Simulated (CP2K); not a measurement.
Runs of CP2K 2026.2 on CrTe2. The structure is trigonal, space group P-3m1 (No. 164). The conventional cell has a = 3.863 Å, b = 3.863 Å, c = 6.200 Å, α = 90.00°, β = 90.00°, γ = 120.00°. Te (site symmetry 3m) has 3 Cr at 2.71 Å as nearest neighbours. Around Cr (site symmetry -3m) lie 6 Te at 2.71 Å. The cell is a database's computed one.

```tsv
task	level	potentials or basis	cell	smearing	EPS_DEFAULT	NGRIDS	points a segment of the path (NPOINTS)	bands added on the path	CUTOFF of the grids	pressure (GPa)	moment (μB)	largest force (eV/Å)
band structure	TASK	POTENTIAL_UZH Te GTH-SCAN-q6, Cr GTH-SCAN-q14; TZVP-MOLOPT-SCAN-GTH basis	as given	fermi-dirac 0.01 eV	1.0E-9	4	8	2	675 Ry	-	2.57	-
band structure	r2SCAN	POTENTIAL_UZH Te GTH-SCAN-q6, Cr GTH-SCAN-q14; TZVP-MOLOPT-SCAN-GTH basis	as given	fermi-dirac 0.05 eV	1.0E-10	5	8	4	675 Ry	-	2.57	-
single point	PBEsol	POTENTIAL_UZH Te GTH-PBE-q6; GTH_POTENTIALS Cr GTH-PBE-q14; TZVP-MOLOPT-PBE-GTH, TZVP-MOLOPT-SR-GTH basis	atoms moved at random, drawn with an rms of 0.05 Å	fermi-dirac 0.05 eV	1.0E-10	5	-	-	500 Ry	-0.8	2.54	0.52
single point	PBEsol	POTENTIAL_UZH Te GTH-PBE-q6; GTH_POTENTIALS Cr GTH-PBE-q14; TZVP-MOLOPT-PBE-GTH, TZVP-MOLOPT-SR-GTH basis	as given	fermi-dirac 0.05 eV	1.0E-10	4	-	-	500 Ry	-1.7	2.54	(a)
```

Alike in all rows: spin collinear, ferromagnetic start; k mesh 8 × 8 × 5.

Task: Estimate the missing entries.

Result: (a) 0.01.

Caveats: the basis of atomic orbitals isn't converged, which shifts pressures, moduli and gaps; a cell with one magnetic atom can't hold antiferromagnetic order, which such compounds often take; the potentials were made for another functional, which shifts forces and pressure (some runs); the gradient functional as typed is unsteady where the spins cancel, so forces, pressure and what rests on them aren't listed (some runs); this functional lacks dispersion, which binds the layers, so the pressure and a relaxed spacing across them are unreliable (some runs).

Wall time of the runs with 3 atoms in the input: PBEsol single point (2 runs), 62 to 95 s each; TASK band structure, 2.9 min; r2SCAN band structure, 3.5 min. They ran on one thread of Arm Neoverse V1. Launch command of the longest: `OMP_NUM_THREADS=1 cp2k.psmp -i crte2_bands.inp -o crte2_bands.out`. The times give a sense of scale, and aren't a controlled comparison. The hosts were shared with other jobs, which can slow a run.
